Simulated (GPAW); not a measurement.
Crystal: HfPbO3.

```xyz
5
Lattice="4.1555 0.0000 0.0000 0.0000 4.1555 0.0000 0.0000 0.0000 4.1555" Properties=species:S:1:pos:R:3 pbc="T T T"
Pb    0.0000    0.0000    0.0000
Hf    2.0777    2.0777    2.0777
O     2.0777    2.0777    0.0000
O     2.0777    0.0000    2.0777
O     0.0000    2.0777    2.0777
```

The cell comes from a database or a generator and needn't be the stable form of this composition.

| Property | Result |
| --- | --- |
| Program | GPAW 26.7.0 |
| Task | relaxation of cell and atoms |
| Functional | PBEsol |
| Potentials or basis | PAW data sets generated in the run's folder for this functional |
| Cutoff | 800 eV |
| Basis | pw |
| k mesh | 6 × 6 × 6 |
| Occupations | fermi-dirac, width 0.05 eV |
| Spin | no spin polarisation |

At the start: pressure -4.0 GPa; volume 14.35 Å³/atom.

Where does the relaxation end?

Over 3 steps the energy falls by 4.1 meV/atom and the volume is 14.01 Å³/atom (-2.4 %); space group Pm-3m (No. 221, to 0.05 Å).

The path:
| step | energy change (eV) | largest force (eV/Å) | pressure (GPa) | volume (Å³) |
| --- | --- | --- | --- | --- |
| 1 | 0.0000 | 0.0000 | -4.04 | 71.76 |
| 2 | -0.0050 | 0.0000 | -3.53 | 71.53 |
| 3 | -0.0205 | 0.0000 | 0.12 | 70.03 |

Final structure:
```yaml
crystal:
  lattice:
    - [4.12190, 0.00000, 0.00000]
    - [0.00000, 4.12190, 0.00000]
    - [0.00000, 0.00000, 4.12190]
  atoms:
    - { symbol: Pb, position: [0.00000, 0.00000, 0.00000] }
    - { symbol: Hf, position: [0.50000, 0.50000, 0.50000] }
    - { symbol: O, position: [0.50000, 0.50000, 0.00000] }
    - { symbol: O, position: [0.50000, 0.00000, 0.50000] }
    - { symbol: O, position: [0.00000, 0.50000, 0.50000] }
```

Caveat: the real-space grid changes only in steps as the cell moves.

Time and hardware: the PBEsol cell relaxation behind this (5 atoms in its input) took 4.7 min on one thread of Intel Xeon at 2.5 GHz (Skylake/Cascade Lake). The host was shared with other jobs.
